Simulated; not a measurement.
## BaPbO₃: gradients before and after relaxing the atoms

Start: an entry of the Crystallography Open Database (COD), atoms as given.

Space group Imma (No. 74); a = 6.0070, b = 8.4760, c = 6.0630 Å.

```
site  Wyckoff  site symmetry       x       y       z
  Ba       4e            mm2  0.5000  0.7500  0.4967
  Pb       4b          2/m..  0.0000  0.0000  0.5000
  O5       8g            .2.  0.2500  0.9687  0.2500
  O9       4e            mm2  0.0000  0.2500  0.4453
```

One atom of each set is listed; the run and its k-mesh use a cell of 10 atoms with edges of 6.01, 6.01, 6.01 Å.

All values are calculated (DFT, PBE, plane waves and PAW, scalar-relativistic, 420 eV cutoff, Γ-centred 7×7×7 k-points, Fermi–Dirac smearing 0.02 eV), not measured.

The largest force at the start is 0.27 eV/Å. Relaxing the ions at fixed cell moves them by 0.121 Å at most (atom 10, O) and 0.082 Å rms. End positions:

Ba (0.5000, 0.7500, 0.4938)
Pb (0.0000, 0.0000, 0.5000)
O5 (0.2500, 0.9574, 0.2500)
O9 (0.0000, 0.2500, 0.4253)

```csv
site,moved (Å),first shell before,first shell after,V_zz before (10²¹ V/m²),η before
Ba,0.017,12 O at 2.72–3.34 Å,5 O at 2.62–2.74 Å; also 2 O at 3.04 Å,-3.78,0.66
Pb,0.000,6 O at 2.14–2.15 Å,6 O at 2.16–2.17 Å,-1.51,0.99
O5,0.096,"2 Pb at 2.15 Å, angle 166°","2 Pb at 2.16 Å, angle 161°",12.17,0.07
O9,0.121,"2 Pb at 2.14 Å, angle 162°","2 Pb at 2.17 Å, angle 156°; also 1 Ba at 2.62 Å",12.09,0.07
```

Task: What are V_zz and η after the relaxation?

Result: 

```csv
site,V_zz after,η after,change of V_zz
Ba,-6.86,0.65,-3.08
Pb,-2.43,0.31,-0.92
O5,12.27,0.11,+0.10
O9,12.04,0.10,-0.05
```

The largest change of V_zz is on Ba, from -3.78 to -6.86. In per cent, |V_zz| changes by +81 on Ba, +60 on Pb, 0 to +1 on O (all sites that start above 0.5). Where |V_zz| stays above 0.1, η moves most on Pb, from 0.99 to 0.31.

At this cell the PBE pressure is 7 GPa, so with PBE the cell would grow if it were relaxed. Spin–orbit coupling is left out, which by the program's warning shifts gradients at and beside heavy atoms such as Pb by some per cent, and by up to a factor of two.
Before: With a gap of 0.2 eV on this mesh, the gradients can still move by some per cent as the k-mesh gets denser.
After: With a gap of 0.3 eV on this mesh, the gradients can still move by some per cent as the k-mesh gets denser.

Run times: of two timed runs behind this (inputs of 10 atoms), the shorter needed 6.3 s of wall time and the longer 16 s, on 4 threads of Intel Xeon 6975P-C (Granite Rapids). Launch command: `dft run input.yaml --threads 4 --pin off --max-ram 10240MiB --backend cpu --events-out ev --progress --plain --runs-dir out`. The hosts were shared, so the times are rough. The program was a development build.
